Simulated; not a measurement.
# YbSi2 (P6/mmm): a series of runs, part 2 of 2

The steps go on from the part before.

## Step 5: Single point, PBEsol, collinear spin, ferromagnetic start

The input, input.yaml:

```yaml
crystal:
  lattice:
    - [3.771, 0.0, 0.0]
    - [-1.8855, 3.2657817977, 0.0]
    - [0.0, 0.0, 4.098]
  atoms:
    - { symbol: Yb, position: [0.0, 0.0, 0.0], spin: 2.5 }
    - { symbol: Si, position: [0.6666666667, 0.3333333333, 0.5] }
    - { symbol: Si, position: [0.3333333333, 0.6666666667, 0.5] }
hamiltonian:
  xc: pbesol
  pseudopotentials: { kind: paw }
magnetization:
  spin_polarized: true
kpoints:
  mp_grid: { grid: [8, 8, 7] }
scf:
  occupations: { method: fermi_dirac, width: 0.05 }
output:
  forces: true
  stress: true
  eigenvalues: true
  write_density: true
  write_potential: true
  elf: true
  volumetric_format: npy
```

Potentials or basis: built-in PAW.

Launch:

```bash
dft run input.yaml --threads 2 --pin off --max-ram 5632MiB --backend cpu --events-out ev --progress --plain --runs-dir out
```

Standard output:

```text
Warning: where an SCF of this run starts from atoms to list the orders of its open shells, Yb (site 0, from 0) starts with 0.44 μB on its 4f shell and 0.44 μB on its 5d shell, in the place of the 2.50 μB that the deck gives it: its open shells can hold no more by Hund's first rule. To start from spheres of the given moment, type scf.initial_density.shell_occupations: []
Warning: RAYON_NUM_THREADS=2 ignored (pool sized by the plan → 2); use --threads N
Engine: dft, x86_64-unknown-linux-gnu
Pseudopotentials: kind: paw
Pseudopotential: Yb, paw, valence charge 24, recommended cutoff 420 eV (normal), Yb.paw
Pseudopotential: Si, paw, valence charge 4, recommended cutoff 420 eV (normal), Si.paw
Functional definition: PBEsol
  exchange = pbesol_x
  correlation = pbesol_c
Crystal: 3 atoms, lattice volume = 50.468 Å³
Basis set: ecut = 420 eV, 985 PW (Γ), exchange–correlation on 54×54×60 points (8 copies of the dense FFT grid, shifted against one another)
Bands: 22, of which v1, the nominal top of the filled ones, is band 16 counted from 1 (15 counted from 0)
Symmetry: 24 space group operations
Space group: P6/mmm (ITA 191), of the structure as read, at distance tolerance 3.7e-5 Å
Magnetic group: BNS 191.233 (UNI 1463), of the structure as read, at distance tolerance 3.7e-5 Å
k-points: 40 of 448
Non-local potential: Yb, projectors of the file, l = 0: 3, l = 1: 2, l = 2: 2, l = 3: 3
Non-local potential: Si, projectors of the file, l = 0: 2, l = 1: 2, l = 2: 2
PAW form: soft (Blöchl's): semilocal exchange-correlation on the pseudo side does not see the compensation charge
PAW frozen core: Yb, regenerated for the run's functional, and the local potential with it (the file was generated under x = pbe(κ = 0.804, μ = 0.2195149727645171), c = pbe(β = 0.06672455060314922))
PAW frozen core: Si, regenerated for the run's functional, and the local potential with it (the file was generated under x = pbe(κ = 0.804, μ = 0.2195149727645171), c = pbe(β = 0.06672455060314922))
PAW one-centre angular grid: Yb, 590 points (default); XC on 64 Gauss nodes
PAW one-centre angular grid: Si, 110 points (default); XC on 64 Gauss nodes
Initial density: superposition of atomic densities (chi_scale 0.1, normalization cell)
Starting moments: Σ|m| = 2.5 μB on 1 of 3 sites
Initial wavefunctions: pseudopotential atomic-orbital guess
Functional: x = pbesol(κ = 0.804, μ = 0.12345679012345678), c = pbesol(β = 0.046)
SCF iter   1: F=—  HF=-14921.158596 eV  |F-HF|=—  |Δ(HF+E_count)|=         —  Δρ=5.15e-2 (↑5.15e-2 ↓1.97e-2)  dr2=1.33e0  dr2_m=4.18e-1  M=0.078 μB ∫|m|=0.086 μB  β_m=0.30  ethr=3.10e-3  ⟨swp⟩=6.8  Hψ=9585  notcnv=0
Mixer restart at iter 1: flushing history
preconditioner: auto → Kerker (q_TF=auto, 2.529 Å⁻¹)  [metal: Δε(μ)=0.029 eV  Ē_g=10.468 eV  σ=0.050 eV  W_gap=0.14  n_scr=20 (ndim 8)  ℏωp=28.6 eV  f_vac=0.000  D(μ)=1.34/eV (n_scr^D=8)]
spin=Collinear: Kerker preconditioning applied to the charge; magnetization (m = ρ↑ − ρ↓) channel mixes plain (no charge-response kernel on spin).
SCF iter   2: F=—  HF=-14921.007549 eV  |F-HF|=—  |Δ(HF+E_count)|=   1.51e-1  Δρ=2.97e-2 (↑2.97e-2 ↓2.07e-2)  dr2=4.43e-1  dr2_m=2.19e-1  M=0.056 μB ∫|m|=0.063 μB  β_m=0.46  ethr=3.10e-3  ⟨swp⟩=3.0  Hψ=3667  notcnv=0  defer=68
SCF iter   3: F=—  HF=-14920.945537 eV  |F-HF|=—  |Δ(HF+E_count)|=   6.20e-2  Δρ=2.16e-2 (↑2.16e-2 ↓7.14e-3)  dr2=3.84e-1  dr2_m=4.20e-2  M=0.025 μB ∫|m|=0.031 μB  β_m=0.45  ethr=1.38e-3  ⟨swp⟩=3.0  Hψ=3730  notcnv=0  defer=71
SCF iter   4: F=—  HF=-14920.823920 eV  |F-HF|=—  |Δ(HF+E_count)|=   1.22e-1  Δρ=2.37e-3 (↑2.37e-3 ↓1.94e-3)  dr2=8.34e-3  dr2_m=4.89e-4  M=0.001 μB ∫|m|=0.006 μB  β_m=0.72  ethr=1.20e-3  ⟨swp⟩=3.6  Hψ=3694  notcnv=0  defer=71
SCF iter   5: F=—  HF=-14920.832551 eV  |F-HF|=—  |Δ(HF+E_count)|=   8.63e-3  Δρ=2.63e-3 (↑1.66e-3 ↓2.63e-3)  dr2=6.70e-3  dr2_m=1.31e-4  M=0.001 μB ∫|m|=0.002 μB  β_m=0.86  ethr=2.61e-5  ⟨swp⟩=2.2  Hψ=3876  notcnv=0  defer=69
SCF iter   6: F=—  HF=-14920.838357 eV  |F-HF|=—  |Δ(HF+E_count)|=   5.81e-3  Δρ=1.50e-3 (↑1.36e-3 ↓1.50e-3)  dr2=4.24e-3  dr2_m=2.48e-6  M=0.000 μB ∫|m|=0.000 μB  β_m=0.93  ethr=2.09e-5  ⟨swp⟩=2.1  Hψ=2632  notcnv=0  defer=69
SCF iter   7: F=—  HF=-14920.839550 eV  |F-HF|=—  |Δ(HF+E_count)|=   1.19e-3  Δρ=3.47e-4 (↑3.47e-4 ↓3.40e-4)  dr2=2.70e-4  dr2_m=4.33e-8  M=0.000 μB ∫|m|=0.000 μB  β_m=0.97  ethr=1.33e-5  ⟨swp⟩=2.0  Hψ=3191  notcnv=0  defer=69
SCF iter   8: F=—  HF=-14920.839723 eV  |F-HF|=—  |Δ(HF+E_count)|=   1.73e-4  Δρ=1.53e-4 (↑1.53e-4 ↓1.50e-4)  dr2=4.43e-5  dr2_m=1.80e-9  M=0.000 μB ∫|m|=0.000 μB  β_m=0.98  ethr=8.42e-7  ⟨swp⟩=2.0  Hψ=3698  notcnv=0  defer=70
SCF iter   9: F=—  HF=-14920.839756 eV  |F-HF|=—  |Δ(HF+E_count)|=   3.35e-5  Δρ=3.69e-5 (↑3.64e-5 ↓3.69e-5)  dr2=2.35e-6  dr2_m=1.29e-10  M=0.000 μB ∫|m|=0.000 μB  β_m=0.99  ethr=1.38e-7  ⟨swp⟩=2.2  Hψ=3187  notcnv=0  defer=70
SCF iter  10: F=—  HF=-14920.839759 eV  |F-HF|=—  |Δ(HF+E_count)|=   2.39e-6  Δρ=1.70e-5 (↑1.70e-5 ↓1.70e-5)  dr2=5.49e-7  dr2_m=6.59e-12  M=0.000 μB ∫|m|=0.000 μB  β_m=1.00  ethr=7.36e-9  ⟨swp⟩=2.1  Hψ=3087  notcnv=0  defer=70
SCF iter  11: F=—  HF=-14920.839759 eV  |F-HF|=—  |Δ(HF+E_count)|=   6.29e-7  Δρ=4.00e-6 (↑4.00e-6 ↓3.92e-6)  dr2=2.82e-8  dr2_m=1.78e-12  M=-0.000 μB ∫|m|=0.000 μB  β_m=1.00  ethr=1.72e-9  ⟨swp⟩=2.0  Hψ=3058  notcnv=0  defer=70
SCF iter  12: F=-14920.839759 eV  HF=-14920.839759 eV  |F-HF|=7.75e-9  |Δ(HF+E_count)|=   1.62e-8  Δρ=1.53e-6 (↑1.48e-6 ↓1.53e-6)  dr2=4.75e-9  dr2_m=4.97e-13  M=-0.000 μB ∫|m|=0.000 μB  ethr=8.81e-11  ⟨swp⟩=12.6  Hψ=14051  notcnv=0
SCF 1 converged in 12 iterations: F = -14920.839759 eV  dr2 = 4.75e-9
WARN: the starting moments were not kept: the SCF closed with an absolute magnetisation of 8.8e-7 μB, where they sum to 2.5 μB in size (1 site). That is at most 0.1 of that sum. Measured as dr2_m measures the in/out step, that magnetisation stands 1.5e-13 eV from none, at or under the dr2_threshold of 1.0e-7 eV: it is no larger than a step whose dr2_m would equal this threshold. The system may hold no moment; this SCF shows only that its start led to no more than that. To try another start: raise the starting moments (crystal.atoms[].spin, magnetization.per_species, magnetization.initial_magnetization, or on a non-collinear deck that types none of these the spinor_matrix: blocks that start its atoms; where the total moment is fixed, keep their sum and leave initial_magnetization as it is; typed ones take the place of any that the run laid by itself, positive ones on a crystal's lanthanoids without a Hubbard term where scf.initial_density.shell_occupations: [] is typed) or, if the notice of its spin-set hold's release reads "site moments contracting" or "site moments show no strong build", lengthen the hold (scf.mixing.spin_hold: { on: { confirm: 4 } }). Each may lead to a state that holds a moment. A second SCF, from the converged charge density, with the starting moments and any scf.initial_density.shell_occupations laid on it anew, would have followed, and was not run: the deck does not ask for one (magnetization.retry_lost_moments is false, the default). To let it run, set magnetization.retry_lost_moments: true and run the deck again, where that key's refused combinations let it; where memory then withholds it, that run's warning says so.
SCF converged after 12 iterations
Magnetization: -0.0000 μB (16.0000 up, 16.0000 down)
Absolute magnetization: 0.0000 μB (∫|ρ↑−ρ↓|, with the PAW one-centre terms)
Spin contamination: 0.0000 ħ² per cell (⟨S²⟩ above its minimum at these occupations)
Per-site moments (μB) at R_I (Å): [(7.665494066237401e-8, 1.2332679385000378), (4.2822022019017496e-8, 0.8980899943635289), (4.282202207391902e-8, 0.8980899943635289)]
Free energy (F): -14920.839759 eV
Harris-Foulkes:  -14920.839759 eV  (|F-HF|=7.75e-9)
Internal energy: -14920.830575 eV  (E = F + TS)
E sigma→0 (E₀):  -14920.835167 eV
Entropy (-TS):   -0.009185 eV (-3.062 meV/atom)
Fermi energy:    13.923163 eV
--- Per-component energies (eV) ---
  E_band       = 132.743517
  E_kinetic    = 454.667945
  E_local      = -6320.702326  (includes V_loc(G=0)·N_el)
  E_nonlocal   = 591.771374
  E_hartree    = 2796.120326
  E_xc         = -280.337511
  E_vxc        = -308.102656  (∫ρ·V_xc dr)
  E_paw        = -8226.543028  (= ΣΔE_a)
  E_vpaw       = 122.875797  (= ΣTr[D̂ρ^β])
  E_aug_tail   = 0.000014  (compensation charges beyond the density's cutoff)
  E_ewald      = -3936.999685
  E_core_change = 1.192315  (= ΣΔE_core)
  E_smearing   = -0.009185  (= −TS)
  E_closure    = 0.000000  (closes the sum)
  Σ components = -14920.839759   (vs F -14920.839759, Δ=0.00e0)
--- Forces (eV/Å), atoms counted from 1 ---
  atom   1  Yb    -0.00000000     0.00000000     0.00000000
  atom   2  Si     0.00000000     0.00000000     0.00000000
  atom   3  Si     0.00000000    -0.00000000     0.00000000
  max |Σ_I F_I| component: 1.30e-16 eV/Å
--- Stress (GPa, compression-positive) ---
       18.798495       0.000000      -0.000000
        0.000000      18.798495      -0.000000
       -0.000000      -0.000000      -3.804263
  P = ⅓ Tr σ = 11.2642 GPa (112.642 kbar)
--- Band table (eV; the first three rows and the last of 80) ---
  k-point 0 ↑: bands = ["-37.5097", "-9.9582", "-9.6862", "-9.6862", "0.6863", "10.7254", "10.7417", "10.7417", "12.2603", "12.9761", "13.0141", "13.0141", "13.1331", "13.1331", "13.3397", "13.3671", "14.9742", "15.5485", "15.5485", "17.9499", "17.9499", "18.5964"]
  k-point 1 ↑: bands = ["-37.5094", "-9.9866", "-9.6843", "-9.6843", "0.8545", "9.6116", "10.8177", "10.8177", "12.9551", "13.0104", "13.0262", "13.0262", "13.1608", "13.1608", "13.3672", "13.7933", "14.9406", "14.9406", "15.0547", "17.8729", "17.8729", "18.9319"]
  k-point 2 ↑: bands = ["-37.5086", "-10.0494", "-9.6801", "-9.6801", "1.2749", "8.1836", "11.0028", "11.0028", "13.0710", "13.0710", "13.0854", "13.0884", "13.2499", "13.2499", "13.3673", "14.1156", "14.1156", "15.2868", "15.3371", "16.6089", "16.6089", "18.9910"]
  k-point 39 ↓: bands = ["-37.4979", "-10.0033", "-9.8894", "-9.8191", "3.9723", "4.9279", "8.2107", "10.9480", "11.1514", "13.1381", "13.1645", "13.1800", "13.1841", "13.1959", "13.2234", "13.3377", "15.4144", "16.8502", "18.6162", "19.2423", "19.5578", "19.6958"]
```

Wall time 11 s (2 threads of AMD EPYC (Zen 3), shared host); peak memory 0.42 GiB.

What came out:

| Item | Value |
| --- | --- |
| Free energy | -14920.8398 eV |
| Pressure | 11.3 GPa |
| Band gap on the k mesh | none (metal or under the smearing width) |
| Net moment | 0.00 μB per cell |
| Absolute moment | 0.00 μB per cell |

Stress tensor (GPa, compression positive):
```
18.80  0.00  0.00
 0.00 18.80  0.00
 0.00  0.00 -3.80
```

Caveat: spin-orbit coupling is left out, which moves the levels of the heavy elements; without U or exact exchange the f levels are misplaced, which can close gaps and shift moments and volumes; the PAW data sets come from PBE, with cores solved anew for the run's functional, which leaves a small shift of forces and pressure; the starting moments weren't kept.

## Step 6: Summary

| spin | gap on the mesh (eV) | pressure (GPa) | moment (μB) |
| --- | --- | --- | --- |
| off | none | 11.3 | - |
| collinear, ferromagnetic start | none | 11.3 | 0.00 |
| collinear, random start | none | 11.3 | 0.00 |

Alike in all rows: task single point; level PBEsol; potentials or basis built-in PAW; cell as given; k mesh 8 × 8 × 7; cutoff (eV) 420; smearing fermi-dirac 0.05 eV.

Every run on the cell as given and a fine mesh finds a metal.

Caveats: without U or exact exchange the f levels are misplaced, which can close gaps and shift moments and volumes; the PAW data sets come from PBE, with cores solved anew for the run's functional, which leaves a small shift of forces and pressure; spin-orbit coupling is left out, which moves the levels of the heavy elements (some runs); the starting moments weren't kept (some runs).

Absolute energies hang on the potentials; compare differences alone.
